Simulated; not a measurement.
**Energy ranking of Na3AlAs2 structures**

Computed with an electronic-structure code, DFT PBE, scalar-relativistic, plane waves, PAW. All cells share a 420 eV cutoff and Γ-centred k meshes spaced at most 0.3 Å⁻¹ (0.19 for metals, 2π included).

Temperature and zero-point effects are left out. Larger cells and other orderings weren't all tried, so the list isn't exhaustive. The k mesh leaves about 4 meV/atom of noise in metals. No run is spin-polarised.

```csv
#,started from,space group,atoms,V (Å³/atom),ΔE (meV/atom),gap on mesh (eV)
1,database cell,Ibam (No. 72),12,24.8,0,0.86
2,sites of a reported Li3CeBi2 cell,P-3m1 (No. 164),6,20.7,369,0.00
3,sites of a reported LaAl3Pd2 cell,P6/mmm (No. 191),6,23.1,619,0.00
```

The lowest structure: Space group Ibam (No. 72), orthorhombic, a = 6.991 Å, b = 13.688 Å, c = 6.220 Å. Na on Wyckoff site j (4 atoms of the primitive cell) has 2 As at 2.94–2.95 Å, 2 Al at 3.29 Å and 2 As at 3.33 Å (next Na at 3.64 Å); Na on Wyckoff site b (2 atoms of the primitive cell) is coordinated by 4 As at 2.96 Å, 2 Na at 3.11 Å, 2 Al at 3.50 Å and 4 Na at 3.73 Å; around Al lie 4 As at 2.53 Å; As is coordinated by 2 Al at 2.53 Å, 4 Na at 2.94–2.96 Å and 2 Na at 3.33 Å. Its energy against the elements is -0.520 eV/atom. Energies over the elements count from the lowest elemental structures computed at the same level, with no empirical corrections.

Space group Ibam (No. 72). a = 6.991 Å, b = 13.688 Å, c = 6.220 Å, α = 90.00°, β = 90.00°, γ = 90.00°
```
atom  site  symmetry       x       y       z
  Na    8j       ..m  0.8136  0.8107  0.5000
  Na    4b       222  0.5000  0.0000  0.2500
  Al    4a       222  0.0000  0.0000  0.7500
  As    8j       ..m  0.7984  0.8964  0.0000
```

The second: Space group P-3m1 (No. 164), trigonal, a = 4.650 Å, c = 6.648 Å. Na on Wyckoff site d (2 atoms of the primitive cell) is coordinated by 3 As at 2.76 Å, 3 Na at 3.03 Å, 1 As at 3.17 Å, 3 Al at 3.29 Å and 1 As at 3.47 Å (next Na at 3.90 Å); around Na on Wyckoff site b (1 atom of the primitive cell) lie 6 Na at 3.03 Å, 2 Al at 3.32 Å and 6 As at 3.38 Å; around Al lie 6 As at 2.97 Å and 8 Na at 3.29–3.32 Å; As is coordinated by 3 Na at 2.76 Å, 3 Al at 2.97 Å and 1 Na at 3.17 Å (next Na at 3.38 Å).

Q: Which structure would take over first under pressure, if all were incompressible?

A: Number 2, P-3m1 (No. 164), has the least ΔE/ΔV: 369 meV/atom over 24.80 − 20.75 Å³/atom, about 15 GPa. This crude estimate ignores compression.

Time and hardware: 10 of the runs behind this took 1.9 s to 4.1 min of wall time each (median 72 s), on one thread of Arm Neoverse V1 (where recorded). Launch command of the longest: `dft run input.yaml --threads 1 --pin off --max-ram 2560MiB --backend cpu --events-out ev --progress --plain --runs-dir out`. Some hosts were shared, and the program was a development build.
